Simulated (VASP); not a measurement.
## AsPt3: single point with PBE

Crystal: AsPt3.

```
Pt As
1.0
     4.01383    0.00000    0.00000
     0.00000    4.01383    0.00000
     0.00000    0.00000    4.01383
Pt As
3 1
Direct
  0.50000 0.50000 0.00000
  0.50000 0.00000 0.50000
  0.00000 0.50000 0.50000
  0.00000 0.00000 0.00000
```

The cell comes from a database or a generator and needn't be the stable form of this composition.

```json
{"Program": "VASP 6.6.1", "Task": "single point", "Functional": "PBE", "Potentials or basis": "VASP PAW PBE potentials, release 64 (Pt, As)", "Cutoff": "520 eV", "k mesh": "7 × 7 × 7", "Occupations": "fermi-dirac, width 0.05 eV", "Spin": "no spin polarisation"}
```

- Pressure: -0.6 GPa
- Band gap on the k mesh: none (metal or under the smearing width)

Levels at points of the mesh, in eV from the Fermi level:
```
           k point  band 13  band 14  band 15  band 16  band 17  band 18  band 19  band 20  band 21  band 22
(0.00, 0.00, 0.00)    -2.52    -1.37    -1.15    -1.15    -0.27     0.21     0.21     0.21     6.09     6.09
```

Run time: 12 s on 1 thread of AMD EPYC 9R45 96-Core Processor (Zen 5), with other jobs on the host, peak memory 0.15 GiB.

Spin-orbit coupling is left out, which matters for the levels of Pt.
